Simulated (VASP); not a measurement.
# Ti2CdC (P6_3/mmc) in VASP: single point with PBE+D3(BJ)

Aim: the single point of Ti2CdC with PBE+D3(BJ).

All numbers are computed with VASP 6.6.1; they aren't measurements. Logs are shortened: lines on timing, memory, paths and dates and some standing lists are left out, and cuts for length are marked.

**1. The structure**

Symmetry: P6_3/mmc, No. 194, hexagonal system. The conventional cell has a = 3.062 Å, b = 3.062 Å, c = 14.281 Å, α = 90.00°, β = 90.00°, γ = 120.00°. Ti (site symmetry 3m) has 3 C at 2.10 Å as nearest neighbours. Cd (site symmetry -6m2) has 6 Ti at 3.02 Å and 6 Cd at 3.06 Å as nearest neighbours. C (site symmetry -3m) is surrounded by 6 Ti at 2.10 Å.

The cell comes from a database or a generator and needn't be the stable form of this composition.

**2. Single point, PBE+D3(BJ)**

Input file INCAR:

```
SYSTEM = Ti2CdC
ALGO = Fast
EDIFF = 1E-6
ENCUT = 520
GGA = PE
ISIF = 2
ISMEAR = 0
IVDW = 12
LASPH = .TRUE.
LCHARG = .FALSE.
LREAL = .FALSE.
LWAVE = .FALSE.
NBANDS = 50
NELM = 100
PREC = Accurate
SIGMA = 0.1
```

Input file KPOINTS:

```
k-points
0
G
  12 12 4
  0 0 0
```

Input file POSCAR:

```
Ti2CdC
1.0
    3.0616719515      0.0000000000      0.0000000000
   -1.5308359758      2.6514856881      0.0000000000
    0.0000000000      0.0000000000     14.2810295847
Ti Cd C
4 2 2
Direct
    0.6666666667      0.3333333333      0.5789321030
    0.3333333333      0.6666666667      0.4210678970
    0.3333333333      0.6666666667      0.0789321030
    0.6666666667      0.3333333333      0.9210678970
    0.6666666667      0.3333333333      0.2500000000
    0.3333333333      0.6666666667      0.7500000000
    0.0000000000      0.0000000000      0.5000000000
    0.0000000000      0.0000000000      0.0000000000
```

Potentials or basis: VASP PAW PBE potentials, release 64 (Ti_sv, Cd, C).

The run is started by

```bash
$ cat potpaw_PBE.64/Ti_sv/POTCAR potpaw_PBE.64/Cd/POTCAR potpaw_PBE.64/C/POTCAR > POTCAR
$ mpirun -np 1 vasp_std > vasp.out
```

OUTCAR:

```text
SYSTEM = Ti2CdC
   EDIFF = 1E-6
   ENCUT = 520
   GGA = PE
   ISIF = 2
   ISMEAR = 0
   IVDW = 12
   LASPH = .TRUE.
   LREAL = .FALSE.
   NELM = 100
   PREC = Accurate
 IVDW          = 12

 ion  position               nearest neighbor table
   1  0.667  0.333  0.579-   7 2.10   7 2.10   7 2.10   2 2.86   2 2.86   2 2.86   6 3.02   6 3.02
                             6 3.02
   2  0.333  0.667  0.421-   7 2.10   7 2.10   7 2.10   1 2.86   1 2.86   1 2.86   5 3.02   5 3.02
                             5 3.02
   3  0.333  0.667  0.079-   8 2.10   8 2.10   8 2.10   4 2.86   4 2.86   4 2.86   5 3.02   5 3.02
                             5 3.02
   4  0.667  0.333  0.921-   8 2.10   8 2.10   8 2.10   3 2.86   3 2.86   3 2.86   6 3.02   6 3.02
                             6 3.02
   5  0.667  0.333  0.250-   2 3.02   3 3.02   2 3.02   3 3.02   2 3.02   3 3.02
   6  0.333  0.667  0.750-   1 3.02   4 3.02   1 3.02   4 3.02   1 3.02   4 3.02
   7  0.000  0.000  0.500-   1 2.10   2 2.10   1 2.10   2 2.10   1 2.10   2 2.10
   8  0.000  0.000  0.000-   3 2.10   4 2.10   4 2.10   3 2.10   4 2.10   3 2.10

  LATTYP: Found a hexagonal cell.
 ALAT       =     3.0616719515
 C/A-ratio  =     4.6644545238

  Lattice vectors:

 A1 = (   3.0616719515,   0.0000000000,   0.0000000000)
 A2 = (  -1.5308359758,   2.6514856881,   0.0000000000)
 A3 = (   0.0000000000,   0.0000000000,  14.2810295847)

Analysis of symmetry for initial positions (statically):
=====================================================================
 Subroutine PRICEL returns:
 Original cell was already a primitive cell.

 Routine SETGRP: Setting up the symmetry group for a
 hexagonal supercell.

 Subroutine GETGRP returns: Found 24 space group operations
 (whereof 12 operations were pure point group operations)
 out of a pool of 24 trial point group operations.

The static configuration has the point symmetry D_3d.
 The point group associated with its full space group is D_6h.

Analysis of symmetry for dynamics (positions and initial velocities):
=====================================================================
 Subroutine PRICEL returns:
 Original cell was already a primitive cell.

 Routine SETGRP: Setting up the symmetry group for a
 hexagonal supercell.

 Subroutine GETGRP returns: Found 24 space group operations
 (whereof 12 operations were pure point group operations)
 out of a pool of 24 trial point group operations.

The dynamic configuration has the point symmetry D_3d.
[... 119 lines left out ...]
   ISYM   =      2    0-nonsym 1-usesym 2-fastsym
   POTIM  = 0.5000    time-step for ionic-motion
   TEBEG  =    0.0;   TEEND  =   0.0 temperature during run
   PSTRESS=    0.0 pullay stress
   NELECT =      80.0000    total number of electrons
   NUPDOWN=      -1.0000    fix difference up-down
   EMIN   =  10.00;   EMAX   =-10.00  energy-range for DOS
   EFERMI =   0.00;   METHOD = LEGACY
   ISMEAR =     0;   SIGMA  =   0.10  broadening in eV -4-tet -1-fermi 0-gaus
   EFERMI_NEDOS =   21; number of points for ismear=-14 and -15
   IALGO  =     68    algorithm
   IMIX   =      4    mixing-type and parameters
     AMIX     =   0.40;   BMIX     =  1.00
     AMIX_MAG =   1.60;   BMIX_MAG =  1.00
  volume/ion in A,a.u.               =      14.49        97.79
  Fermi-wavevector in a.u.,A,eV,Ry     =   1.446668  2.733807 28.474947  2.092850
  Thomas-Fermi vector in A             =   2.564711
   LORBIT       =      0    0 simple, 1 ext, 2 COOP (PROOUT), +10 PAW based schemes
   GGA     = PE    functional components
   LHFCALC =     F    Hartree Fock is set to
   AEXX    =    0.0000 exact exchange contribution
   IVDW    =    12    specifies the selected vdW correction
   LEPSILON=     F    determine dielectric tensor
   LRPA    =     F    only Hartree local field effects (RPA)
 non-spin polarized calculation
 RMM-DIIS sequential band-by-band and
 Gauss-broadening in eV      SIGMA  =   0.10
  energy-cutoff  :      520.00
  volume of cell :      115.93
 maximum number of plane-waves:      3152
 NGX is ok and might be reduce to    24
   NGX = 11   NGY = 11   NGZ = 53

 number of electron      79.9999994 magnetization

 Free energy of the ion-electron system (eV)
  ---------------------------------------------------
  ext. energy  EPLUGINS =         0.00000000
  ---------------------------------------------------
  free energy    TOTEN  =       -55.59619316 eV

  energy without entropy =      -55.57478741  energy(sigma->0) =      -55.58549028

 E-fermi :   6.6891     XC(G=0): -11.8399

 val. band max:        6.6815880620   @ k =   0.4167   0.1667   0.2500
 cond. band min:       6.6962319028   @ k =   0.4167   0.0000   0.5000
 fundamental gap:      0.0146438408
 Fermi energy:         6.6890694836

 k-point     1 :       0.0000    0.0000    0.0000
  band No.  band energies     occupation
      1     -49.9575      2.00000
      2     -49.9574      2.00000
      3     -49.8774      2.00000
      4     -49.8773      2.00000
      5     -26.5227      2.00000
      6     -26.5213      2.00000
[... 1261 lines left out ...]
     49       9.6904      0.00000
     50      10.1146      0.00000

 [... further k-points ...]

------------------------ aborting loop because EDIFF is reached ----------------------------------------

 Edisp (eV)   -3.86059

 E8    (eV) :    -1.7261

  FORCE on cell =-STRESS in cart. coord.  units (eV):
  Direction    XX          YY          ZZ          XY          YZ          ZX
  --------------------------------------------------------------------------------------
  -------------------------------------------------------------------------------------
  Total       0.16367     0.16367     0.12864    -0.00000     0.00000     0.00000
  in kB       2.26195     2.26195     1.77773    -0.00000     0.00000     0.00000
  external pressure =        2.10 kB  Pullay stress =        0.00 kB

 VOLUME and BASIS-vectors are now :
 -----------------------------------------------------------------------------
  energy-cutoff  :      520.00
  volume of cell :      115.93
      direct lattice vectors                 reciprocal lattice vectors
     3.061671952  0.000000000  0.000000000     0.326618925  0.188573524  0.000000000
    -1.530835976  2.651485688  0.000000000     0.000000000  0.377147048  0.000000000
     0.000000000  0.000000000 14.281029585     0.000000000  0.000000000  0.070022963

 POSITION                                       TOTAL-FORCE (eV/Angst)
 -----------------------------------------------------------------------------------
      1.53084      0.88383      8.26775         0.000000      0.000000      0.006273
     -0.00000      1.76766      6.01328         0.000000     -0.000000     -0.006273
     -0.00000      1.76766      1.12723        -0.000000      0.000000      0.006273
      1.53084      0.88383     13.15380         0.000000     -0.000000     -0.006273
      1.53084      0.88383      3.57026         0.000000     -0.000000      0.000000
     -0.00000      1.76766     10.71077        -0.000000     -0.000000      0.000000
      0.00000      0.00000      7.14051        -0.000000     -0.000000      0.000000
      0.00000      0.00000      0.00000        -0.000000     -0.000000      0.000000
 -----------------------------------------------------------------------------------
    total drift:                                0.000000     -0.000000      0.000000

  FREE ENERGIE OF THE ION-ELECTRON SYSTEM (eV)
  ---------------------------------------------------
  free  energy   TOTEN  =       -59.4567826024 eV

  energy  without entropy=      -59.4353768530  energy(sigma->0) =      -59.44607973
```

OSZICAR:

```text
N       E                     dE             d eps       ncg     rms          rms(c)
DAV:   1     0.107155458872E+04    0.10716E+04   -0.39963E+04  5700   0.193E+03
DAV:   2     0.729070705925E+02   -0.99865E+03   -0.96704E+03  5720   0.588E+02
DAV:   3    -0.587995350268E+02   -0.13171E+03   -0.12752E+03  8128   0.189E+02
[... 41 lines left out ...]
RMM:  45    -0.555961894396E+02   -0.14048E-05   -0.18288E-05  6077   0.155E-02    0.181E-03
RMM:  46    -0.555961906986E+02   -0.12589E-05   -0.16191E-05  6334   0.148E-02    0.131E-03
RMM:  47    -0.555961917874E+02   -0.10888E-05   -0.13399E-05  6417   0.142E-02    0.107E-03
RMM:  48    -0.555961926081E+02   -0.82072E-06   -0.11581E-05  6057   0.130E-02    0.132E-03
RMM:  49    -0.555961931591E+02   -0.55098E-06   -0.92245E-06  5934   0.124E-02
   1 F= -.59456783E+02 E0= -.59446080E+02  d E =-.214057E-01
```

Wall time 17 min (1 thread of Intel Xeon Platinum 8488C (Sapphire Rapids), shared host); peak memory 0.44 GiB.

What came out:

```yaml
Free_energy: -59.4568 eV
Pressure: 0.2 GPa
Largest_force: 0.006 eV/Å
Band_gap_on_the_k_mesh: none (metal or under the smearing width)
Dispersion_energy_per_atom: -0.483 eV
```

Forces on the atoms (eV/Å):
```
Ti   0.000  0.000  0.006
Ti   0.000  0.000 -0.006
Ti   0.000  0.000  0.006
Ti   0.000  0.000 -0.006
Cd   0.000  0.000  0.000
Cd   0.000  0.000  0.000
C    0.000  0.000  0.000
C    0.000  0.000  0.000
```

Caveat: pairwise dispersion overbinds metals, which lowers pressure and volume.
